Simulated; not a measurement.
Space group Pca2_1 (No. 29). a = 5.324 Å, b = 5.098 Å, c = 5.128 Å, α = 90.00°, β = 90.00°, γ = 90.00°
| atom | site | symmetry | x | y | z |
| --- | --- | --- | --- | --- | --- |
| Zr | 4a | 1 | 0.9694 | 0.7342 | 0.7501 |
| O | 4a | 1 | 0.6355 | 0.9349 | 0.8953 |
| O | 4a | 1 | 0.7740 | 0.4654 | 0.9985 |

Equation of state of this ZrO2 structure (not necessarily the ground state), with shape and atoms relaxed at each volume where symmetry leaves them free. Method: DFT PBE, scalar-relativistic, plane waves, PAW.

Settings: cutoff 420 eV, Γ-centred mesh 4×6×6 on the computed 12-atom cell, Gaussian smearing of 0.02 eV; no spin polarisation.

| V (Å³/atom) | E − E(largest V) (meV/atom) | P (GPa) | gap on mesh (eV) |
| --- | --- | --- | --- |
| 10.554 | 58.65 | 20.63 | 4.05 |
| 10.902 | 22.00 | 13.16 | 3.98 |
| 11.250 | 1.20 | 6.11 | 3.90 |
| 11.598 | -5.26 | 0.01 | 3.86 |
| 11.946 | 0.00 | -4.49 | 3.89 |

Task: Fit a third-order Birch–Murnaghan equation to E(V).

Result: V0 = 11.61 Å³/atom, B0 = 184 GPa, B0' = 3.8.

This form isn't the usual stable structure of the compound.

3 further runs of this set didn't finish or converge.

Cost: 5 runs of about 27 core-minutes in all, on Intel Xeon Platinum 8259CL (Skylake/Cascade Lake) (shared hosts).